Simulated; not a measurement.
# CsMg3 (Pmm2): convergence with ecutrho ratio

Aim: find how far ecutrho ratio must go before the results for CsMg3 settle, at PBE. This setting moves, with any that are tied to it; all else stays.

All numbers are computed with an electronic-structure code; they aren't measurements. Logs are shortened: lines on timing, memory, paths and dates and some standing lists are left out, and cuts for length are marked.

## 1. The crystal as given

Symmetry: Pmm2, No. 25, orthorhombic system. The conventional cell has a = 3.753 Å, b = 4.901 Å, c = 8.435 Å, α = 90.00°, β = 90.00°, γ = 90.00°. Cs (site symmetry mm2) has 2 Cs at 3.75 Å and 6 Mg at 4.05 to 4.09 Å as nearest neighbours. Mg (site symmetry mm2) has 6 Mg at 3.15 to 3.17 Å as nearest neighbours. Mg (site symmetry mm2) is surrounded by 4 Mg at 3.05 to 3.15 Å. Mg (site symmetry mm2) is surrounded by 6 Mg at 3.05 to 3.17 Å.

The cell comes from a database or a generator and needn't be the stable form of this composition.

## 2. With ecutrho ratio 4

File input.yaml:

```yaml
crystal:
  lattice:
    - [3.752604, 0.0, 0.0]
    - [0.0, 4.900757, 0.0]
    - [0.0, 0.0, 8.434517]
  atoms:
    - { symbol: Cs, position: [0.5, 0.0, 0.137593] }
    - { symbol: Mg, position: [0.5, 0.5, 0.749038] }
    - { symbol: Mg, position: [0.0, 0.5, 0.44918] }
    - { symbol: Mg, position: [0.0, 0.0, 0.664189] }
hamiltonian:
  xc: pbe
  pseudopotentials: { kind: paw_fr }
magnetization:
  noncollinear: true
  spin_orbit: true
kpoints:
  mp_grid: { grid: [6, 5, 3] }
scf:
  occupations: { method: cold, width: 0.1 }
output:
  forces: true
  stress: true
  eigenvalues: true
basis:
  ecutrho_ratio: 4
```

Potentials or basis: built-in PAW.

Run with:

```console
$ dft run input.yaml --threads 2 --pin off --max-ram 5632MiB --backend cpu --events-out ev --progress --plain --runs-dir out
```

Run time: 20 s. Hardware: 2 threads of Arm Neoverse V2, shared host; peak memory 0.77 GiB.

Results:

| Quantity | Value |
| --- | --- |
| Free energy | -11445.5308 eV |
| Pressure | 0.0 GPa |
| Largest force | 0.093 eV/Å |
| Band gap on the k mesh | none (metal or under the smearing width) |

## 3. With ecutrho ratio 5

input.yaml, as its differences from that of step 2:

```diff
@@ -25,2 +25,2 @@
 basis:
-  ecutrho_ratio: 4
+  ecutrho_ratio: 5
```

Potentials or basis: built-in PAW.

Run with:

```console
$ dft run input.yaml --threads 2 --pin off --max-ram 5632MiB --backend cpu --events-out ev --progress --plain --runs-dir out
```

It took 20 s on 2 threads of Arm Neoverse V2, shared host; peak memory 0.8 GiB.

Results:

```
Free energy            : -11445.5308 eV
Pressure               : 0.0 GPa
Largest force          : 0.093 eV/Å
Band gap on the k mesh : none (metal or under the smearing width)
```

## 4. With ecutrho ratio 6

input.yaml, as its differences from that of step 3:

```diff
@@ -25,2 +25,2 @@
 basis:
-  ecutrho_ratio: 5
+  ecutrho_ratio: 6
```

Run with:

```console
$ dft run input.yaml --threads 2 --pin off --max-ram 5632MiB --backend cpu --events-out ev --progress --plain --runs-dir out
```

Run time: 20 s. Hardware: 2 threads of Arm Neoverse V2, shared host; peak memory 0.84 GiB.

What came out:

| Property | Result |
| --- | --- |
| Free energy | -11445.5308 eV |
| Pressure | 0.0 GPa |
| Largest force | 0.093 eV/Å |
| Band gap on the k mesh | none (metal or under the smearing width) |

## 5. With ecutrho ratio 8

input.yaml, as its differences from that of step 4:

```diff
@@ -25,2 +25,2 @@
 basis:
-  ecutrho_ratio: 6
+  ecutrho_ratio: 8
```

Run with:

```console
$ dft run input.yaml --threads 2 --pin off --max-ram 5632MiB --backend cpu --events-out ev --progress --plain --runs-dir out
```

Wall time 20 s (2 threads of Arm Neoverse V2, shared host); peak memory 0.93 GiB.

Results (log left out):

| Quantity | Value |
| --- | --- |
| Free energy | -11445.5309 eV |
| Pressure | 0.0 GPa |
| Largest force | 0.093 eV/Å |
| Band gap on the k mesh | none (metal or under the smearing width) |

## 6. With ecutrho ratio 10

input.yaml, as its differences from that of step 5:

```diff
@@ -25,2 +25,2 @@
 basis:
-  ecutrho_ratio: 8
+  ecutrho_ratio: 10
```

Potentials or basis: built-in PAW.

Run with:

```console
$ dft run input.yaml --threads 2 --pin off --max-ram 5632MiB --backend cpu --events-out ev --progress --plain --runs-dir out
```

Run time: 20 s. Hardware: 2 threads of Arm Neoverse V2, shared host; peak memory 1 GiB.

It converged, with:

| Quantity | Value |
| --- | --- |
| Free energy | -11445.5309 eV |
| Pressure | 0.0 GPa |
| Largest force | 0.093 eV/Å |
| Band gap on the k mesh | none (metal or under the smearing width) |

## 7. With ecutrho ratio 12

input.yaml, as its differences from that of step 6:

```diff
@@ -25,2 +25,2 @@
 basis:
-  ecutrho_ratio: 10
+  ecutrho_ratio: 12
```

Potentials or basis: built-in PAW.

Run with:

```console
$ dft run input.yaml --threads 2 --pin off --max-ram 5632MiB --backend cpu --events-out ev --progress --plain --runs-dir out
```

The program printed:

```text
Warning: RAYON_NUM_THREADS=2 ignored (pool sized by the plan → 2); use --threads N
Engine: dft, aarch64-unknown-linux-gnu
Pseudopotentials: kind: paw_fr
Pseudopotential: Cs, paw_fr, valence charge 9, recommended cutoff 420 eV (normal), Cs.paw#standard-fr
Pseudopotential: Mg, paw_fr, valence charge 10, recommended cutoff 420 eV (normal), Mg.paw#standard-fr
Functional definition: PBE
  parameter kappa = 0.804
  parameter beta = 0.06672455060314922
  exchange = pbe_x(kappa = kappa, mu = beta*pi^2/3)
  correlation = pbe_c(beta = beta)
non-collinear run that drives no moment, with spin-orbit: no starting moment large enough to seed its density (crystal.atoms[].spin), no starting occupations that ask for one, no magnetisation constraint and no magnetic field, so the semilocal B_xc is pinned to zero
Crystal: 4 atoms, lattice volume = 155.116 Å³
Basis set: ecut = 420 eV, 3029 PW (Γ), exchange–correlation on 90×120×200 points (8 copies of the dense FFT grid, shifted against one another)
Bands: 48, of which v1, the nominal top of the filled ones, is band 39 counted from 1 (38 counted from 0)
Symmetry: 4 space group operations + 4 with time reversal
Magnetic group: BNS 25.58 (UNI 156), of the structure as read, at distance tolerance 5.4e-5 Å
k-points: 24 of 90 (time reversal used)
Projection manifold: j_resolved (fully-relativistic pseudo-atomic orbitals)
Non-local potential: Cs, projectors of the file, l = 0: 3, l = 1: 4, l = 2: 4, l = 3: 4
Non-local potential: Mg, projectors of the file, l = 0: 3, l = 1: 4, l = 2: 2
PAW form: soft (Blöchl's): semilocal exchange-correlation on the pseudo side does not see the compensation charge
PAW one-centre angular grid: Cs, 194 points (default); XC on 64 Gauss nodes
PAW one-centre angular grid: Mg, 110 points (default); XC on 96 Gauss nodes
[... 13 lines left out ...]
SCF iter   9: F=—  HF=-11445.530852 eV  |F-HF|=—  |Δ(HF+E_count)|=   6.02e-8  S|Δr|=    0.00e0  Δρ=8.99e-6  dr2=5.47e-7  dr2_m=0.00e0 (ungated)  ethr=4.55e-9  |M|=0.00e0 ∫|m|=0.00e0 μB  |m|>n=0.0e0 m-floor=0.0e0 τ_xc=0.0e0  β_m=0.98  ⟨swp⟩=2.0  Hψ=1922  notcnv=0  defer=62
SCF iter  10: F=-11445.530852 eV  HF=-11445.530852 eV  |F-HF|=4.30e-9  |Δ(HF+E_count)|=   6.75e-9  S|Δr|=    0.00e0  Δρ=2.80e-6  dr2=4.11e-8  dr2_m=0.00e0 (ungated)  ethr=2.56e-10  |M|=0.00e0 ∫|m|=0.00e0 μB  |m|>n=0.0e0 m-floor=0.0e0 τ_xc=0.0e0  ⟨swp⟩=11.8  Hψ=5702  notcnv=0
SCF 1 converged in 10 iterations: F = -11445.530852 eV  dr2 = 4.11e-8
SCF converged after 10 iterations
Stability not checked: this state was not tested for a lower state beside it, because cold or Methfessel-Paxton smearing, or corrected tetrahedra, fill the levels in a way that the test cannot read (fill_not_monotonic; see scf.lower_state_search)
Magnetization: |M| = 0.0000 μB,  M = (+0.0000, +0.0000, +0.0000) μB
Absolute magnetization: 0.0000 μB (∫|m|)
  site 0: m = (+0.0000, +0.0000, +0.0000) μB, |m| = 0.0000 μB  (R = 1.55 Å)
  site 1: m = (+0.0000, +0.0000, +0.0000) μB, |m| = 0.0000 μB  (R = 1.30 Å)
  site 2: m = (+0.0000, +0.0000, +0.0000) μB, |m| = 0.0000 μB  (R = 1.26 Å)
  site 3: m = (+0.0000, +0.0000, +0.0000) μB, |m| = 0.0000 μB  (R = 1.26 Å)
Free energy (F): -11445.530852 eV
Harris-Foulkes:  -11445.530852 eV  (|F-HF|=4.30e-9)
Internal energy: -11445.527158 eV  (E = F + TS)
E sigma→0 (E₀):  -11445.529620 eV
Entropy (-TS):   -0.003694 eV (-0.924 meV/atom)
Fermi energy:    4.208272 eV
Step filling:    the computed levels leave a gap of 0.0096 eV = 0.1 smearing widths at the electron count; against every level under it full and every level over it empty, smearing changes F+E_penalty+E_count by -3.784 meV and its σ→0 estimate by -2.552 meV
--- Per-component energies (eV) ---
  E_band       = -1188.884352
  E_kinetic    = 364.362315
  E_local      = -6158.121446  (includes V_loc(G=0)·N_el)
  E_nonlocal   = 318.491033
  E_hartree    = 2313.879561
  E_xc         = -257.015748
  E_vxc        = -233.111295  (∫ρ·V_xc dr)
  E_paw        = -5949.675597  (= ΣΔE_a)
  E_vpaw       = -108.262116  (= ΣTr[D̂ρ^β])
  E_aug_tail   = 0.000000  (compensation charges beyond the density's cutoff)
  E_ewald      = -2077.447276
  E_smearing   = -0.003694  (= −TS)
  E_closure    = 0.000000  (closes the sum)
  Σ components = -11445.530852   (vs F -11445.530852, Δ=0.00e0)
--- Forces (eV/Å), atoms counted from 1 ---
  atom   1  Cs     0.00000000    -0.00000000    -0.01219748
  atom   2  Mg     0.00000000     0.00000000    -0.09314637
  atom   3  Mg    -0.00000000     0.00000000     0.02744521
  atom   4  Mg    -0.00000000     0.00000000     0.07791728
  max |Σ_I F_I| component: 1.86e-5 eV/Å
--- Stress (GPa, compression-positive) ---
       -0.184993       0.000000      -0.000000
        0.000000       0.476311       0.000000
       -0.000000       0.000000      -0.438010
  P = ⅓ Tr σ = -0.0489 GPa (-0.489 kbar)
--- Band table (eV; the first three rows and the last of 24) ---
  k-point 0: bands = ["-72.0817", "-72.0817", "-72.0632", "-72.0632", "-71.9106", "-71.9106", "-39.0320", "-39.0320", "-39.0132", "-39.0132", "-38.8590", "-38.8590", "-38.7553", "-38.7553", "-38.7292", "-38.7292", "-38.7264", "-38.7264", "-38.7223", "-38.7223", "-38.5766", "-38.5766", "-38.5633", "-38.5633", "-19.0816", "-19.0816", "-6.8557", "-6.8557", "-5.4136", "-5.4136", "-4.8647", "-4.8647", "-1.2297", "-1.2297", "1.9614", "1.9614", "3.0273", "3.0273", "4.4680", "4.4680", "5.2062", "5.2062", "6.1278", "6.1278", "6.3139", "6.3139", "6.9281", "6.9281"]
  k-point 1: bands = ["-72.0817", "-72.0817", "-72.0632", "-72.0632", "-71.9106", "-71.9106", "-39.0320", "-39.0320", "-39.0132", "-39.0132", "-38.8590", "-38.8590", "-38.7553", "-38.7553", "-38.7292", "-38.7292", "-38.7264", "-38.7264", "-38.7223", "-38.7223", "-38.5766", "-38.5766", "-38.5633", "-38.5633", "-19.0816", "-19.0816", "-6.8566", "-6.8566", "-5.4168", "-5.4168", "-4.8655", "-4.8655", "-1.1204", "-1.1204", "1.3529", "1.3529", "3.9746", "3.9746", "4.3734", "4.3734", "5.3965", "5.3965", "5.6480", "5.6480", "6.0380", "6.0380", "6.8557", "6.8557"]
  k-point 2: bands = ["-72.0817", "-72.0817", "-72.0632", "-72.0632", "-71.9106", "-71.9106", "-39.0320", "-39.0320", "-39.0131", "-39.0131", "-38.8591", "-38.8590", "-38.7554", "-38.7552", "-38.7292", "-38.7289", "-38.7264", "-38.7262", "-38.7224", "-38.7222", "-38.5767", "-38.5766", "-38.5635", "-38.5634", "-19.0782", "-19.0782", "-6.8803", "-6.8763", "-5.4596", "-5.4508", "-4.8727", "-4.8705", "-0.9768", "-0.9766", "2.0403", "2.0689", "2.7874", "2.7955", "3.4180", "3.4323", "5.1837", "5.1893", "6.0296", "6.0350", "6.7002", "6.7032", "7.8183", "7.8342"]
  k-point 23: bands = ["-72.0816", "-72.0816", "-72.0631", "-72.0631", "-71.9106", "-71.9106", "-39.0322", "-39.0322", "-39.0141", "-39.0141", "-38.8601", "-38.8600", "-38.7554", "-38.7554", "-38.7309", "-38.7308", "-38.7255", "-38.7254", "-38.7236", "-38.7234", "-38.5769", "-38.5768", "-38.5645", "-38.5645", "-18.8892", "-18.8892", "-7.3205", "-7.3203", "-5.8077", "-5.8072", "-5.2202", "-5.2192", "2.0078", "2.0083", "2.5977", "2.5995", "3.3486", "3.3496", "3.8760", "3.8778", "3.9093", "3.9094", "5.0179", "5.0231", "5.2674", "5.2700", "6.5613", "6.5681"]
```

Wall time 21 s (2 threads of Arm Neoverse V2, shared host); peak memory 1.2 GiB.

What came out:

```
Free energy            : -11445.5309 eV
Pressure               : 0.0 GPa
Largest force          : 0.093 eV/Å
Band gap on the k mesh : none (metal or under the smearing width)
```

## 8. The series at a glance

| ecutrho ratio | energy less the tightest run, at zero smearing (meV/atom) | SCF cycles | CPU time (s) | peak memory (GiB) |
| --- | --- | --- | --- | --- |
| 4 | 0.00 | 10 | 39 | 0.77 |
| 5 | 0.00 | 10 | 39 | 0.8 |
| 6 | 0.00 | 10 | 39 | 0.84 |
| 8 | 0.00 | 10 | 39 | 0.93 |
| 10 | 0.00 | 10 | 40 | 1 |
| 12 | 0.00 | 10 | 41 | 1.2 |

Against the tightest run, the energy stays within 1 meV/atom from 4 on. The tightest run that finished is the yardstick and may itself not be fully converged.
